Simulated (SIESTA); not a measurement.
**AgPd under changes of volume**

One of the cells (16.322 Å³/atom); the others are scaled copies at fixed shape and fractional positions:

```
Ag Pd
1.0
     1.42129    0.82058    4.66505
    -1.42129    0.82058    4.66505
     0.00000   -1.64117    4.66505
Ag Pd
1 1
Direct
  0.00000 0.00000 0.00000
  0.50000 0.50000 0.50000
```

The cell comes from a database or a generator and needn't be the stable form of this composition.

* Program: SIESTA 5.4.2
* Functional: PBE
* Potentials or basis: PseudoDojo 0.4 standard (PBE files)
* Basis: DZP (energy shift 0.003 Ry; two zetas on semicore shells)
* Grid cutoff: 800 Ry
* Energy shift: 0.003 Ry
* k mesh: 11 × 11 × 11
* Occupations: fermi-dirac, width 0.05 eV
* Spin: no spin polarisation

```csv
volume (Å³/atom),energy over the lowest point (meV/atom),pressure (GPa)
15.042,66.17,15.6
15.362,39.23,11.5
15.682,19.96,7.9
16.322,1.24,1.9
16.642,0.00,-0.5
16.963,?,?
```

Q: What does the run at 16.963 Å³/atom give?

A: Energy over the lowest point 3.68 meV/atom; pressure -2.9 GPa.

Worked out: A Birch-Murnaghan fit of order 3 (a polynomial in V^(-2/3)) to the other rows has its minimum at 16.56 Å³/atom with B0 = V·E''(V) = 122 GPa and B' = 6.1 at fixed shape and positions, which overstates the stiffness. It gives 3.36 meV/atom at 16.963 Å³/atom, against the run's 3.68, and -dE/dV = -2.7 GPa, against -2.9.

Energies are extrapolated to zero smearing.

Caveats: short orbitals over semicore shells can move pressures by several GPa; the basis of atomic orbitals isn't converged, which shifts pressures, moduli and gaps.

Cost: 6 timed runs behind this (PBE single point; inputs of 2 atoms) took 3.2 to 4.1 min of wall time each (median 3.6 min), on one thread of Arm Neoverse V1. Launch command of the longest: `siesta < AgPd.fdf > AgPd.out 2>&1`. The hosts were shared, so the times are rough.
